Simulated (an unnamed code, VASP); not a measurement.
# MnH2O2 in VASP and in the unnamed code

```
CELL_PARAMETERS angstrom
3.60676 0.00000 0.00000
-1.80338 3.12355 0.00000
0.00000 0.00000 4.46754
ATOMIC_POSITIONS crystal
Mn 0.33333 0.66667 0.97724
O 0.66667 0.33333 0.20694
O 0.00000 0.00000 0.79579
H 0.66667 0.33333 0.42546
H 0.00000 0.00000 0.01704
```

The cell comes from a database or a generator and needn't be the stable form of this composition.

Alike in both runs: task single point; functional PBE; k mesh 9 × 9 × 6; occupations fermi-dirac, width 0.05 eV; collinear spin, ferromagnetic start.

|  | VASP | unnamed code |
| --- | --- | --- |
| version | VASP 6.6.1 | unnamed code |
| potentials or method | VASP PAW PBE potentials, release 64 (Mn_pv, O, H) | unnamed-code PAW |
| plane-wave cutoff (eV) | 520 | 420 |
| valence electrons in the cell | 27 | 29 |

```tsv
	VASP	unnamed code	unnamed code less VASP
gap on the k mesh at the Fermi level (eV)	0.79	0.77	-0.018
least direct gap on the mesh (eV)	0.87	0.85	-0.018
pressure (GPa)	-0.7	-0.9	-0.13
largest component of the traceless stress (GPa)	1.27	0.84	-0.434
rms of the force components (eV/Å)	0.066	0.056	-0.0103
net moment per atom (μB)	1.00	1.00	0.000
size of the moment on the site where the two differ most (μB)	4.52	4.09	-0.427
```

Site moments also hang on the region over which each program counts them. Atom by atom the forces differ by 0.065 eV/Å (rms over components). The two sets of potentials don't hold the same shells in valence.

Caveats: a cell with one magnetic atom can't hold antiferromagnetic order, which such compounds often take; an odd mesh through Γ misses points on the zone boundary, where band edges often lie (VASP); odd divisions of the mesh miss points on the zone boundary, where band edges often lie, so the gap on the mesh can be too wide (unnamed code); the pressure holds a Pulay correction of +0.7 GPa for the finite cutoff (unnamed code). As with any semilocal functional, this PBE gap is likely too small.

Run times:

- unnamed code: 21 s of wall time on 2 threads of an Intel Xeon at 2.5 GHz (Skylake/Cascade Lake), started by `dft run input.yaml --threads 2 --pin off --max-ram 5120MiB --backend cpu --events-out ev --progress --plain --runs-dir out`.

Each run was timed once on a shared host, so it is rough. A run may also have computed things that aren't shown. The unnamed code was a development build.
